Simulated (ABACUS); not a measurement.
# SiC (Moissanite 3C) (F-43m) in ABACUS: settings compared, part 2 of 2

ABACUS 3.10.1. Earlier steps stand in the parts before.

**3. Single point, PBEsol**

Input file run_abacus.py:

```python
"""ABACUS run from a structure file: ASE reads it, the script writes STRU, KPT and INPUT."""
import re
import subprocess
from ase.io import read
from ase.units import Bohr

atoms = read("POSCAR")
atoms = atoms[(-atoms.numbers).argsort(kind="stable")]  # ABACUS lists atoms element by element
pseudo = {'Si': '14_Si_4_1.9_1.9_pbe_n_v1.0.upf', 'C': '06_C_4_1.2_1.2_pbe_n_v1.0.upf'}
orbital = {'Si': 'Si_confined-atom_7au_2s2p1d.orb', 'C': 'C_confined-atom_6au_2s2p1d.orb'}
magmoms = None
kmesh = [9, 9, 9]
params = {
    'suffix': 'SiC',
    'calculation': 'scf',
    'basis_type': 'lcao',
    'pseudo_dir': './',
    'orbital_dir': './',
    'symmetry': 1,
    'dft_functional': 'pbesol',
    'ecutwfc': 100,
    'pseudo_rcut': 10,
    'nspin': 1,
    'nbands': 14,
    'ks_solver': 'genelpa',
    'smearing_method': 'fd',
    'smearing_sigma': 0.00367493,
    'scf_thr': 1e-07,
    'scf_nmax': 100,
    'mixing_type': 'broyden',
    'mixing_beta': 0.7,
    'cal_force': 1,
    'cal_stress': 1,
    'out_mul': 1,
    'out_chg': 1,
}

symbols = atoms.get_chemical_symbols()
elements = list(dict.fromkeys(symbols))
lines = ["ATOMIC_SPECIES"] + [f"{e} {atoms.get_masses()[symbols.index(e)]:.4f} {pseudo[e]}" for e in elements]
if orbital:
    lines += ["", "NUMERICAL_ORBITAL"] + [orbital[e] for e in elements]
lines += ["", "LATTICE_CONSTANT", f"{1 / Bohr:.10f}", "", "LATTICE_VECTORS"]
lines += [" ".join(f"{x:.10f}" for x in v) for v in atoms.cell]
lines += ["", "ATOMIC_POSITIONS", "Direct"]
for e in elements:
    lines += ["", e, "0.0", str(symbols.count(e))]
    for i, p in enumerate(atoms.get_scaled_positions(wrap=False)):
        if symbols[i] == e:
            mag = "" if magmoms is None else " mag " + " ".join(str(x) for x in (magmoms[i] if isinstance(magmoms[i], list) else [magmoms[i]]))
            lines.append(" ".join(f"{x:.10f}" for x in p) + " 1 1 1" + mag)
open("STRU", "w").write("\n".join(lines) + "\n")
open("KPT", "w").write("K_POINTS\n0\nGamma\n%d %d %d 0 0 0\n" % tuple(kmesh))
open("INPUT", "w").write("INPUT_PARAMETERS\n" + "".join(f"{k:<20s}{v}\n" for k, v in params.items()))

done = subprocess.run(['mpirun', '-np', '4', 'abacus'])
if done.returncode:
    raise SystemExit(done.returncode)
log = open("OUT.SiC/running_scf.log").read()
print("final energy (eV):", re.findall(r"FINAL_ETOT_IS (\S+)", log))
```

Input file POSCAR:

```
SiC
1.0
    0.0000000000      2.1790000000      2.1790000000
    2.1790000000      0.0000000000      2.1790000000
    2.1790000000      2.1790000000      0.0000000000
Si C
1 1
Direct
    0.0000000000      0.0000000000      0.0000000000
    0.7500000000      0.7500000000      0.7500000000
```

Potentials or basis: SPMS ONCV 1.0 PBE, DZP LCAO (the cutoffs set its grid).

Command:

```sh
> OMP_NUM_THREADS=1 python run_abacus.py > log
```

Results (log left out):

- Free energy: -278.1406 eV
- Pressure: 4.8 GPa
- Band gap on the k mesh: 1.38 eV, indirect (least direct gap 4.55 eV)
- Mulliken charges: Si +0.27; C -0.27 e

Levels at points of the mesh, in eV from the valence-band top:
| k point | band 1 | band 2 | band 3 | band 4 | band 5 | band 6 | band 7 | band 8 | band 9 |
| --- | --- | --- | --- | --- | --- | --- | --- | --- | --- |
| (0.00, 0.00, 0.00) | -15.40 | 0.00 | 0.00 | 0.00 | 7.10 | 7.23 | 7.23 | 7.23 | 14.55 |

Caveat: the atomic orbitals were generated for these runs and aren't a published set; Mulliken charges move with the basis; the potentials were made for another functional, which shifts forces and pressure; an odd mesh through Γ misses points on the zone boundary, where band edges often lie; the basis of atomic orbitals isn't converged, which shifts pressures, moduli and gaps.

**4. Single point, M06-L**

run_abacus.py, as its differences from that of step 3:

```diff
@@ -8,6 +8,6 @@
 atoms = atoms[(-atoms.numbers).argsort(kind="stable")]  # ABACUS lists atoms element by element
-pseudo = {'Si': '14_Si_4_1.9_1.9_pbe_n_v1.0.upf', 'C': '06_C_4_1.2_1.2_pbe_n_v1.0.upf'}
-orbital = {'Si': 'Si_confined-atom_7au_2s2p1d.orb', 'C': 'C_confined-atom_6au_2s2p1d.orb'}
+pseudo = {'Si': 'Si_ONCV_PBE-1.2.upf', 'C': 'C_ONCV_PBE-1.2.upf'}
+orbital = {}
 magmoms = None
-kmesh = [9, 9, 9]
+kmesh = [6, 6, 6]
 params = {
@@ -15,8 +15,7 @@
     'calculation': 'scf',
-    'basis_type': 'lcao',
+    'basis_type': 'pw',
     'pseudo_dir': './',
-    'orbital_dir': './',
     'symmetry': 1,
-    'dft_functional': 'pbesol',
-    'ecutwfc': 100,
+    'dft_functional': 'MGGA_X_M06_L+MGGA_C_M06_L',
+    'ecutwfc': 95,
     'pseudo_rcut': 10,
@@ -24,6 +23,6 @@
     'nbands': 14,
-    'ks_solver': 'genelpa',
+    'ks_solver': 'dav',
     'smearing_method': 'fd',
     'smearing_sigma': 0.00367493,
-    'scf_thr': 1e-07,
+    'scf_thr': 1e-08,
     'scf_nmax': 100,
@@ -33,4 +32,6 @@
     'cal_stress': 1,
-    'out_mul': 1,
+    'mixing_tau': 1,
     'out_chg': 1,
+    'out_pot': 2,
+    'out_elf': 1,
 }
```

POSCAR is that of step 3.

Potentials or basis: SG15 ONCV 1.2 PBE, plane waves.

Command:

```sh
> OMP_NUM_THREADS=1 python run_abacus.py > log
```

Results (log left out):

```yaml
Free_energy: -262.2472 eV
Pressure: -2.2 GPa
Band_gap_on_the_k_mesh: 1.70 eV, indirect (least direct gap 4.89 eV)
```

Levels at points of the mesh, in eV from the valence-band top:
| k point | band 1 | band 2 | band 3 | band 4 | band 5 | band 6 | band 7 | band 8 | band 9 |
| --- | --- | --- | --- | --- | --- | --- | --- | --- | --- |
| (0.00, 0.00, 0.00) | -15.98 | 0.00 | 0.00 | 0.00 | 6.72 | 8.04 | 8.04 | 8.04 | 15.39 |
| (0.50, 0.50, 0.50) | -12.47 | -8.60 | -1.05 | -1.05 | 6.02 | 7.95 | 7.95 | 10.51 | 16.90 |
| (0.50, 0.50, 0.00) | -11.05 | -7.84 | -3.19 | -3.19 | 1.70 | 4.87 | 15.18 | 15.18 | 15.91 |

Caveat: the potentials were made for another functional, which shifts forces and pressure.

**5. Summary**

```csv
task,level,potentials or basis,cell,k mesh,cutoff (eV),optimiser,force threshold,max steps,cell moves,SCF threshold on the density,gap on the mesh (eV),pressure (GPa)
relaxation of cell and atoms,BLYP,"SPMS ONCV 1.0 PBE, DZP LCAO (the cutoffs set its grid)",relaxed,9 × 9 × 9,1361,ASE BFGS,0.03 eV/Å,60,yes,1e-07,1.87,0.0
single point,PBEsol,"SPMS ONCV 1.0 PBE, DZP LCAO (the cutoffs set its grid)",as given,9 × 9 × 9,1361,-,-,-,-,1e-07,1.38,4.8
single point,M06-L,"SG15 ONCV 1.2 PBE, plane waves",as given,6 × 6 × 6,1293,-,-,-,-,1e-08,1.70,-2.2
```

Alike in all rows: no spin polarisation; smearing fermi-dirac 0.05 eV.

Caveats: the potentials were made for another functional, which shifts forces and pressure; the atomic orbitals were generated for these runs and aren't a published set (some runs); an odd mesh through Γ misses points on the zone boundary, where band edges often lie (some runs); the basis of atomic orbitals isn't converged, which shifts pressures, moduli and gaps (some runs).

Total energies depend on the potentials used, so only differences within one code and one set of settings carry meaning.

**6. How close it comes**

Step 3. The gap isn't set beside the deposited one, since this odd mesh misses points on the zone boundary.

Step 4. Measured gap of SiC: 2.4 eV (indirect; quoted in “Insight into the structural, elastic and electronic properties of a new orthorhombic 6O-SiC polytype”, 2020, pmc:7200658). This calculation gives 1.70 eV (-0.70 eV). The value is that of M06-L on a finite k mesh, which can miss the band edges, without temperature or zero-point motion.
